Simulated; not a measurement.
CsCdF3 (Pm-3m) from a database structure, relaxed with r2SCAN, was run under altered settings. All numbers are computed, without spin polarisation but where a row says otherwise.

```
Cs Cd F
1.0
     4.47636    0.00000    0.00000
     0.00000    4.47636    0.00000
     0.00000    0.00000    4.47636
Cs Cd F
1 1 3
Direct
  0.00000 0.00000 0.00000
  0.50000 0.50000 0.50000
  0.00000 0.50000 0.50000
  0.50000 0.00000 0.50000
  0.50000 0.50000 0.00000
```

The base run's other keys:
```yaml
kpoints:
  mp_grid: { grid: [4, 4, 4] }
hamiltonian:
  xc: hse06
scf:
  occupations: { method: fixed }
  n_extra_bands: 5
```

It takes 13 iterations with 1743 plane waves at 420 eV and 10 k points, and leaves a mean stress of +1.24 GPa. The gap over this mesh is 5.415 eV. It ran on 4 threads of Arm Neoverse N1, with other jobs on the host.

Outcomes, with energy and stress as changes against the base:
```csv
setting,outcome,ΔF (meV/atom),Δ mean stress (GPa),gap on the mesh (eV),iterations,wall time
scf.exx.ecutfock_ratio: 4,converged,0.0,0.0,5.415,13,26 s
scf.mixing.beta: 0.05,converged,0.0,0.0,5.415,14,26 s
```
A dash marks a value that wasn't obtained or can't be compared. Stress is positive in compression. The base took 26 s.

Within 1 meV an atom, 0.1 GPa and 0.005 eV of the base stay: scf.exx.ecutfock_ratio: 4; scf.mixing.beta: 0.05.

The runs are scalar-relativistic, without spin-orbit coupling.

The program warns that its thresholds are loose for a hybrid's stress.

The meshes of the hybrids are coarse, so their gaps aren't converged to the digits shown.
